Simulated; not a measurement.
# InF₃ (R-3c): the band gap by level of theory

All numbers come from an electronic-structure code. Calculated for a static, non-magnetic cell.

The cell is InF₃ (started from an entry of an open crystallographic database); cell and atoms were relaxed with r2SCAN. Space group R-3c (No. 167), trigonal; a = 5.297 Å, c = 14.601 Å in the conventional setting, 14.78 Å³ an atom. In is surrounded by 6 F at 2.08 Å; F is surrounded by 2 In at 2.08 Å.

```
CELL_PARAMETERS angstrom
2.64852 1.52912 4.86698
-2.64852 1.52912 4.86698
0.00000 -3.05825 4.86698
ATOMIC_POSITIONS crystal
In 0.00000 0.00000 0.00000
In 0.50000 0.50000 0.50000
F 0.88292 0.61708 0.25000
F 0.25000 0.88292 0.61708
F 0.61708 0.25000 0.88292
F 0.11708 0.38292 0.75000
F 0.75000 0.11708 0.38292
F 0.38292 0.75000 0.11708
```

Relaxed lattice by functional, symmetry kept:
```tsv
functional	k mesh	a (Å)	c (Å)	volume (Å³/atom)
PBE	6×6×6	5.576	14.593	16.37
r2SCAN	6×6×6	5.297	14.601	14.78
PBEsol	6×6×6	5.419	14.461	15.32
LDA	6×6×6	5.093	14.536	13.60
```

Gaps on the r2SCAN cell, each the least over its mesh and the special points:

| level | k mesh | gap (eV) | kind | edges | least direct gap (eV) |
| --- | --- | --- | --- | --- | --- |
| LDA | 6×6×6 | 4.06 | indirect | F → Γ | 4.11 |
| PBE | 6×6×6 | 4.33 | indirect | F → Γ | 4.39 |
| PBE+SOC | 6×6×6 | 4.34 | indirect | F → Γ | 4.38 |
| r2SCAN | 6×6×6 | 5.13 | indirect | F → Γ | 5.18 |
| HSE06 | 4×4×4 | 6.46 | indirect | F → Γ | 6.47 |
| DDH-PBE0 | 4×4×4 | 9.28 | indirect | F → Γ | 9.29 |
| PBE0 | 4×4×4 | 7.21 | indirect | F → Γ | 7.23 |
| Hartree-Fock | 4×4×4 | 16.39 | indirect | F → Γ | 16.40 |

PBE: smearing of 0.02 eV; the others have fixed occupations.
Wave cutoffs: 420 eV, 500 eV (r2SCAN).

The HSE06 gap is indirect, 6.46 eV (F to Γ), below the direct gap of 6.47 eV at Γ. Least and direct gap differ so little that the kind isn't settled. Spin-orbit coupling changes the PBE gap by 0.00 eV, to 4.34 eV.

r2SCAN covers 38 % of the step from PBE to HSE06, while HSE06 needs about 14 times r2SCAN's cost (on a coarser mesh). For gaps to 0.1 eV, spin-orbit coupling (up to 0.01 eV here) can be left out. Direct and least gap lie within 0.04 eV at some levels, so the kind of gap isn't settled.

r2SCAN (ground state on 6×6×6): The electronic dielectric tensor ε∞ is 2.21 along x and y, 2.26 along z. Born charges, averaged over directions: In +3.25, F -1.08 e. PBE (ground state on 6×6×6): The clamped-ion dielectric constant comes out as 2.33 along x and y, 2.40 along z. Born charges, averaged over directions: In +3.26, F -1.09 e.

On the PBEsol cell (a = 5.419 Å, c = 14.461 Å), with PBEsol: All optical modes at Γ are real, from 102 to 584 cm⁻¹ without the longitudinal term; this says nothing of other wave vectors. With the long-range field the highest mode reaches 586 cm⁻¹. The clamped-ion dielectric constant comes out as 2.34 along x and y, 2.38 along z. With the ions relaxed, ε⁰ is 6.0 along x and y, 6.9 along z. Born charges, averaged over directions: In +3.26, F -1.09 e.

Only the levels marked +SOC include spin-orbit coupling.

The meshes of the hybrids are coarse, so their gaps aren't converged to the digits shown.

Cost: 15 timed runs behind this took 3.1 s to 3.2 min of wall time each (median 53 s), on 4 threads of Arm Neoverse V1. For example: LDA single point (8 atoms), 3.1 s; r2SCAN single point (8 atoms), 6.7 s; PBE relaxation (8 atoms), 27 s; LDA relaxation (8 atoms), 31 s; PBE0 single point (8 atoms), 97 s; PBEsol phonon run, 3.2 min. Launch command: `dft run input.yaml --threads 4 --pin off --max-ram 7372MiB --backend cpu --events-out ev --progress --plain --runs-dir out`. This isn't a like-for-like benchmark. The hosts were shared, and the program was a development build.
